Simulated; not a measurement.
## Te4Mo3: computed properties

Method: DFT PBE, scalar-relativistic, plane waves, PAW.

Plane waves to 420 eV, a k mesh through Γ of 6×6×6 on the computed 14-atom cell and Gaussian smearing (0.10 eV); no spin polarisation.

The structure is relaxed at this level of theory with its symmetry kept.

Symmetry: R-3, No. 148, trigonal system. Conventional cell: a = 10.339 Å, b = 10.339 Å, c = 11.971 Å, α = 90.00°, β = 90.00°, γ = 120.00°. Te (site symmetry 3) is surrounded by 3 Mo at 2.75 Å. Around Te (site symmetry 1) lie 4 Mo at 2.75 to 2.89 Å. Mo (site symmetry 1) has 4 Mo at 2.69 to 2.77 Å and 5 Te at 2.75 to 2.89 Å as nearest neighbours.

```json
{
 "Volume per atom": "26.39 Å³",
 "Formation energy from the elements' standard states (uncorrected)": "-0.247 eV/atom",
 "Kohn–Sham band gap": "none (metal)",
 "Density of states at the Fermi level": "1.55 states/eV per cell",
 "Löwdin character within 0.5 eV of the Fermi level": "Mo 4d 56 %, Te 5p 40 %"
}
```

Spin-orbit coupling is left out, which matters for the bands of heavy elements.

The bands only touch here, so at this level the crystal is a zero-gap semiconductor or semimetal, not an ordinary metal; spin–orbit coupling, left out, can open or move such a gap.

Cost: 1 run of about 23 core-minutes, on Arm Neoverse N1 (shared hosts).